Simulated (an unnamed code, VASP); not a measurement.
One calculation of AgI, two programs

```
Ag I
1.0
     0.00000    3.03350    3.03350
     3.03350    0.00000    3.03350
     3.03350    3.03350    0.00000
Ag I
1 1
Direct
  0.00000 0.00000 0.00000
  0.50000 0.50000 0.50000
```

Measurements of this composition are mostly on another form, of space group No. 229.

Alike in both runs: task single point; functional PBE; k mesh 8 × 8 × 8; occupations fermi-dirac, width 0.01 eV; no spin polarisation.

|  | VASP | unnamed code |
| --- | --- | --- |
| version | VASP 6.6.1 | unnamed code |
| potentials or method | VASP PAW PBE potentials, release 64 (Ag, I), cutoff 520 eV | all-electron LAPW, scalar-relativistic |

VASP gave:

| Property | Result |
| --- | --- |
| gap on the k mesh at the Fermi level (eV) | 0.61 |
| pressure (GPa) | 1.7 |

**Question.** Estimate the unnamed code's values.

**Answer.** gap on the k mesh at the Fermi level (eV): 0.60; pressure (GPa): 1.8.

The unnamed code ran all-electron here, so the differences hold the error of VASP's frozen core and of both bases.

Caveats: spin-orbit coupling is left out, which moves the levels of the heavy elements. A k mesh can miss the band edges.
